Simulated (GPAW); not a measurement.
# LuTe (Fm-3m) in GPAW: single point with PBE

Aim: the single point of LuTe with PBE.

All numbers are computed with GPAW 26.7.0; they aren't measurements. Logs are shortened: lines on timing, memory, paths and dates and some standing lists are left out, and cuts for length are marked. The log counts tension as positive stress, the text compression.

## Step 1: Starting point

The structure is cubic, space group Fm-3m (No. 225). The conventional cell has a = 5.961 Å, b = 5.961 Å, c = 5.961 Å, α = 90.00°, β = 90.00°, γ = 90.00°. Lu (site symmetry m-3m) is surrounded by 6 Te at 2.98 Å. Around Te (site symmetry m-3m) lie 6 Lu at 2.98 Å.

## Step 2: Single point, PBE

The input, LuTe.cif:

```cif
data_LuTe
_cell_length_a 4.21506352
_cell_length_b 4.21506352
_cell_length_c 4.21506352
_cell_angle_alpha 60.00000000
_cell_angle_beta 60.00000000
_cell_angle_gamma 60.00000000
_space_group_name_H-M_alt 'P1'
_space_group_name_Hall 'P 1'
_space_group_IT_number 1
loop_
_space_group_symop_operation_xyz
'x,y,z'
loop_
_atom_site_label
_atom_site_type_symbol
_atom_site_symmetry_multiplicity
_atom_site_Wyckoff_symbol
_atom_site_fract_x
_atom_site_fract_y
_atom_site_fract_z
_atom_site_occupancy
Lu1 Lu 1 a 0.0000000000 0.0000000000 0.0000000000 1
Te1 Te 1 a 0.5000000000 0.5000000000 0.5000000000 1
```

Potentials or basis: GPAW PAW data sets (gpaw-data 1.2.1), pw.

Command:

```
> OMP_NUM_THREADS=1 gpaw run LuTe.cif -p 'mode=PW(800),xc=PBE,kpts={size:(8,8,8),gamma:True},occupations={name:fermi-dirac,width:0.05},nbands=30,convergence={density:1e-05,energy:1e-05},maxiter=150,txt=gpaw.txt' --properties efs -w gs.gpw
```

Output:

```text
__  _  _
 | _ |_)|_||  |
 |__||  | ||/\| - 26.7.0

Input parameters:
  mode=PW(ecut=800.0),
  convergence={'density': 1e-05, 'energy': 1e-05},
  kpts=MonkhorstPack(size=[8, 8, 8], gamma=True),
  maxiter=150,
  nbands=30,
  occupations=Occupations(name='fermi-dirac', width=0.05),
  xc=XC(name='PBE')

Diagonalizing LCAO Hamiltonian
Converting LCAO to pw mode

                   Te

       Lu

Atoms  # Å, Bohr magnetons
|   | symbol |        x |        y |        z |    initial magnetic moments |
|---|--------|----------|----------|----------|-----------------------------|
| 0 |     Lu | 0.000000 | 0.000000 | 0.000000 | ( 0.0000,  0.0000,  0.0000) |
| 1 |     Te | 4.215064 | 2.433568 | 1.720792 | ( 0.0000,  0.0000,  0.0000) |

Unit cell  # Å
| periodic |        x |        y |        z |  lengths |    angles |
|----------|----------|----------|----------|----------|-----------|
|      yes | 4.215064 | 0.000000 | 0.000000 | 4.215064 | 60.000000 |
|      yes | 2.107532 | 3.650352 | 0.000000 | 4.215064 | 60.000000 |
|      yes | 2.107532 | 1.216784 | 3.441585 | 4.215064 | 60.000000 |

Number of symmetries: 48
Symmetry operations  # r_c * U_cc + t_c -> r_c
|    | kind |            matrix            |
|----|------|------------------------------|
|  0 |  σ   |  1, 0, 0,  1, 0,-1,  1,-1, 0 |
|  1 |  C2  |  1, 0, 0,  1,-1, 0,  1, 0,-1 |
|  2 |  E   |  1, 0, 0,  0, 1, 0,  0, 0, 1 |
|  3 |  σ   |  1, 0, 0,  0, 0, 1,  0, 1, 0 |
|  4 |  C4  |  1, 0,-1,  1, 0, 0,  1,-1, 0 |
|  5 |  S6  |  1, 0,-1,  1,-1, 0,  1, 0, 0 |
|  6 |  σ   |  1, 0,-1,  0, 1,-1,  0, 0,-1 |
|  7 |  C3  |  1, 0,-1,  0, 0,-1,  0, 1,-1 |
|  8 |  S6  |  1,-1, 0,  1, 0, 0,  1, 0,-1 |
|  9 |  C4  |  1,-1, 0,  1, 0,-1,  1, 0, 0 |
| 10 |  C3  |  1,-1, 0,  0,-1, 1,  0,-1, 0 |
| 11 |  σ   |  1,-1, 0,  0,-1, 0,  0,-1, 1 |
| 12 |  σ   |  0, 1, 0,  1, 0, 0,  0, 0, 1 |
| 13 |  C4  |  0, 1, 0,  0, 1,-1, -1, 1, 0 |
| 14 |  C3  |  0, 1, 0,  0, 0, 1,  1, 0, 0 |
| 15 |  S6  |  0, 1, 0, -1, 1, 0,  0, 1,-1 |
| 16 |  C2  |  0, 1,-1,  1, 0,-1,  0, 0,-1 |
| 17 |  σ   |  0, 1,-1,  0, 1, 0, -1, 1, 0 |
| 18 |  S4  |  0, 1,-1,  0, 0,-1,  1, 0,-1 |
| 19 |  C4  |  0, 1,-1, -1, 1, 0,  0, 1, 0 |
| 20 |  C3  |  0, 0, 1,  1, 0, 0,  0, 1, 0 |
| 21 |  σ   |  0, 0, 1,  0, 1, 0,  1, 0, 0 |
| 22 |  S6  |  0, 0, 1,  0,-1, 1, -1, 0, 1 |
| 23 |  C4  |  0, 0, 1, -1, 0, 1,  0,-1, 1 |
| 24 |  S4  |  0, 0,-1,  1, 0,-1,  0, 1,-1 |
| 25 |  C3  |  0, 0,-1,  0, 1,-1,  1, 0,-1 |
| 26 |  C2  |  0, 0,-1,  0,-1, 0, -1, 0, 0 |
| 27 |  S6  |  0, 0,-1, -1, 0, 0,  0,-1, 0 |
| 28 |  S4  |  0,-1, 1,  1,-1, 0,  0,-1, 0 |
| 29 |  C4  |  0,-1, 1,  0, 0, 1, -1, 0, 1 |
| 30 |  C2  |  0,-1, 1,  0,-1, 0,  1,-1, 0 |
| 31 |  σ   |  0,-1, 1, -1, 0, 1,  0, 0, 1 |
| 32 |  C3  |  0,-1, 0,  1,-1, 0,  0,-1, 1 |
| 33 |  S6  |  0,-1, 0,  0, 0,-1, -1, 0, 0 |
| 34 |  S4  |  0,-1, 0,  0,-1, 1,  1,-1, 0 |
| 35 |  C2  |  0,-1, 0, -1, 0, 0,  0, 0,-1 |
| 36 |  C2  | -1, 1, 0,  0, 1, 0,  0, 1,-1 |
| 37 |  S6  | -1, 1, 0,  0, 1,-1,  0, 1, 0 |
| 38 |  S4  | -1, 1, 0, -1, 0, 1, -1, 0, 0 |
| 39 |  C3  | -1, 1, 0, -1, 0, 0, -1, 0, 1 |
| 40 |  S6  | -1, 0, 1,  0, 0, 1,  0,-1, 1 |
| 41 |  C2  | -1, 0, 1,  0,-1, 1,  0, 0, 1 |
| 42 |  C3  | -1, 0, 1, -1, 1, 0, -1, 0, 0 |
| 43 |  S4  | -1, 0, 1, -1, 0, 0, -1, 1, 0 |
| 44 |  C2  | -1, 0, 0,  0, 0,-1,  0,-1, 0 |
| 45 |  i   | -1, 0, 0,  0,-1, 0,  0, 0,-1 |
| 46 |  σ   | -1, 0, 0, -1, 1, 0, -1, 0, 1 |
| 47 |  C2  | -1, 0, 0, -1, 0, 1, -1, 1, 0 |

BZ-sampling:
  Number of BZ points: 512
  Number of IBZ points: 29

  Monkhorst-Pack size: [8, 8, 8]
  Monkhorst-Pack shift: [0.0625, 0.0625, 0.0625]

K-points  # in reciprocal-cell coordinates
|     |                                coordinates |     weight |
|-----|--------------------------------------------|------------|
|   0 | (  0.00000000,   0.00000000,   0.00000000) | 0.00195312 |
|   1 | (  0.12500000,   0.12500000,   0.00000000) | 0.01171875 |
|   2 | (  0.12500000,   0.12500000,   0.12500000) | 0.01562500 |
|   3 | (  0.25000000,   0.12500000,   0.12500000) | 0.02343750 |
|   4 | (  0.25000000,   0.25000000,   0.00000000) | 0.01171875 |
|   5 | (  0.25000000,   0.25000000,   0.12500000) | 0.04687500 |
|   6 | (  0.25000000,   0.25000000,   0.25000000) | 0.01562500 |
|   7 | (  0.37500000,   0.25000000,  -0.37500000) | 0.04687500 |
|   8 | (  0.37500000,   0.25000000,   0.12500000) | 0.04687500 |
|   9 | (  0.37500000,   0.25000000,   0.25000000) | 0.04687500 |
| ... |                                            |            |
|  28 | (  0.50000000,   0.50000000,   0.50000000) | 0.00781250 |

Plane wave coefficients: 2764
Cutoff: 800.0 eV

Spin-components: 1 (collinear spins)
Bands:           30
Projectors:      13
Spin-degeneracy: 2
Datatype:        complex128

Density:
  Valence electrons: 31.0
  Components: 1
  Grid points: [28 28 28]
  Charge: 0.0  # |e|

Potential:
  Grid points: [28 28 28]

species:
  Lu:
    name:    Lutetium
    Z:       71.0
    valence: 25
    core:    46
    charge:  0.0  # [|e|]
    compensation charges:
      type: gauss
      rc: 0.35  # [Å]
      lmax: 2
    cutoffs:
      filter: 1.17  # [Å]
      core: 1.59  # [Å]
    projectors
    | kind |    occ | energy [eV] | rcut [Å] |
    |------|--------|-------------|----------|
    |   5s |  2.000 |     -61.058 |    1.164 |
    |   6s |  2.000 |      -4.659 |    1.164 |
    |   5p |  6.000 |     -31.661 |    1.164 |
    |   6p |  0.000 |      -1.345 |    1.164 |
    |   5d |  1.000 |      -1.749 |    1.164 |
    |   4f | 14.000 |      -9.614 |    1.164 |
    |    d |        |      25.463 |    1.164 |
    |    f |        |      17.597 |    1.164 |

    Using partial waves for Lu as LCAO basis

  Te:
    name:    Tellurium
    Z:       52.0
    valence: 6
    core:    46
    charge:  0.0  # [|e|]
    compensation charges:
      type: gauss
      rc: 0.36  # [Å]
      lmax: 2
    cutoffs:
      filter: 2.09  # [Å]
      core: 3.17  # [Å]
    projectors
    | kind |    occ | energy [eV] | rcut [Å] |
    |------|--------|-------------|----------|
    |   5s |  2.000 |     -15.089 |    1.180 |
    |   5p |  4.000 |      -5.955 |    1.196 |
    |    s |        |      12.123 |    1.180 |
    |    p |        |      21.256 |    1.196 |
    |    d |        |       0.000 |    1.238 |

    Using partial waves for Te as LCAO basis

Reference energy: -581077.918582  # eV

eigensolver:
  PPCG
  Converge bands: occupied
  niter=2

density mixing:
  MSR1-Mixer
  Pratt-step length: 0.05
  Maximum mixing coefficient: 0.75
  Old densities: 10
  SVD Regularization: 0.005
  Good broyden scale: 1.0
  Trust region scale: 1.0
  Backstep threshold: 4.0
  History deletion threshold: 6.0
  Fourier metric: weight=20.0, sigma=0.015

occupation numbers:
  Fermi-Dirac:
    width: 0.0500  # eV

poisson solver:
  ecut: 6400.0  # eV

xc functional:
  name: PBE with 2 nearest neighbor stencil

convergence criteria:
- Maximum integral of absolute [dens]ity change: 1e-05 electrons / valence electron
- Maximum [total energy] change in last 3 cyles: 1e-05 eV / valence electron
- Maximum integral of absolute [eigenst]ate change: 4e-08 eV^2 / valence electron
maximum number of iterations: 150

SCF iterations
|iter     | |      energy | eigst |  dens |
|---------|-|-------------|-------|-------|
|iter:   1| |   -9.412043 | -0.61 |       |
|iter:   2| |   -9.386180 | -2.84 | -1.61 |
|iter:   3| |   -9.313966 | -2.25 | -1.64 |
|iter:   4| |   -9.317333 | -3.99 | -2.07 |
|iter:   5| |   -9.318305 | -3.94 | -2.45 |
|iter:   6| |   -9.318305 | -5.52 | -3.29 |
|iter:   7| |   -9.318307c| -6.63 | -3.74 |
|iter:   8| |   -9.318307c| -7.54c| -4.70 |
|iter:   9| |   -9.318307c| -8.14c| -5.05c|

Converged in 9 steps
Energy contributions relative to reference atoms: (reference = -581077.918582)

Energy contributions:
  Kinetic:          15.056962
  Coulomb:         -12.441709
  Zero:              0.050786
  External:          0.000000
  Xc:              -11.978519
  Entropy:          -0.011654
  Spinorbit:         0.000000
  ----------------------------
  Free energy:      -9.324134
  Extrapolated:     -9.318307

dipole moment: (-38.638476, -22.307934, -15.774092)  # |e|*Ang

Fermi level: 10.131
Eigenvalues  # (at kpt = [0.000, 0.000, 0.000])
| band index |      eig [eV] | occ [0-2] |
|------------|---------------|-----------|
|          0 |       -47.447 |     2.000 |
|        ... |               |           |
|         10 |         3.924 |     2.000 |
|         11 |         3.924 |     2.000 |
|         12 |         7.954 |     2.000 |
|         13 |         7.954 |     2.000 |
|         14 |         7.954 |     2.000 |
|         15 |         9.901 |     1.980 |
[... 8 lines left out ...]
|         24 |        20.455 |     0.000 |
|         25 |        21.544 |     0.000 |
|        ... |               |           |
|         29 |        25.374 |     0.000 |

No gap
No difference between direct/indirect transitions

Forces  # eV/Ang
|        x |        y |        z |
|----------|----------|----------|
| -0.00000 | -0.00000 |  0.00000 |  # Lu   0
| -0.00000 |  0.00000 | -0.00000 |  # Te   1

Stress tensor  # eV/Ang^3
|         x |         y |         z |
|-----------|-----------|-----------|
| -0.018799 |  0.000000 |  0.000000 |
|  0.000000 | -0.018799 | -0.000000 |
|  0.000000 |  0.000000 | -0.018799 |

# Writing to gs.gpw (mode='')
```

Run time: 32 s. Hardware: 1 thread of Intel Xeon Platinum 8488C (Sapphire Rapids), shared host; peak memory 0.23 GiB.

What came out:

- Free energy: -9.3241 eV
- Pressure: 3.0 GPa
- Band gap on the k mesh: none (metal or under the smearing width)

Levels at points of the mesh, in eV from the Fermi level:
```csv
k point,band 13,band 14,band 15,band 16,band 17,band 18,band 19,band 20
"(0.00, 0.00, 0.00)",-2.18,-2.18,-2.18,-0.23,-0.23,-0.23,0.50,0.50
"(0.50, 0.50, 0.00)",-5.71,-3.57,-3.57,-2.08,0.16,1.57,3.07,3.07
"(0.50, 0.50, 0.50)",-6.20,-4.37,-4.37,1.49,1.97,2.13,2.13,4.42
```

Caveat: one-centre terms of the f shell are cut off. The run has no spin-orbit coupling, so splittings on Lu, Te are missing.

## Step 3: For comparison

An earlier run on the cell as given: functional PBE; potentials or basis GPAW PAW data sets (gpaw-data 1.2.1); cutoff 800 eV; basis pw; k mesh 8 × 8 × 8; occupations fermi-dirac, width 0.05 eV; no spin polarisation.

* Pressure: 3.0 GPa
* Band gap on the k mesh: none (metal or under the smearing width)
